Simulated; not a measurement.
A run of the program:

Contents of input.yaml:

```yaml
crystal:
  lattice:
    - [-2.139, 2.139, 4.915]
    - [2.139, -2.139, 4.915]
    - [2.139, 2.139, -4.915]
  atoms:
    - { symbol: Ir, position: [0.6553, 0.6553, 0.0] }
    - { symbol: La, position: [0.0, 0.0, 0.0] }
    - { symbol: Si, position: [0.4112, 0.4112, 0.0] }
    - { symbol: Si, position: [0.2615, 0.7615, 0.5] }
    - { symbol: Si, position: [0.7615, 0.2615, 0.5] }
hamiltonian:
  xc: lda
  pseudopotentials: { kind: paw }
kpoints:
  mp_grid: { grid: [7, 7, 7] }
scf:
  occupations: { method: fermi_dirac, width: 0.05 }
output:
  forces: true
  stress: true
  eigenvalues: true
relax:
  f_tol: 0.01
  max_steps: 40
  cell: { stress_tol: 0.05 }
```

Potentials or basis: built-in PAW.

The run is started by

```sh
$ dft run input.yaml --threads 2 --pin off --max-ram 5632MiB --backend cpu --events-out ev --progress --plain --runs-dir out
```

Hardware: 2 threads of Arm Neoverse V2, on a shared host.

**Question.** How long does it take, and how much memory?

**Answer.** It took 38 s on 2 threads of Arm Neoverse V2, with other jobs on the host, peak memory 0.4 GiB. Counts: scf iterations 41, plane waves 1677, k points 40, bands 25, ion steps 7.
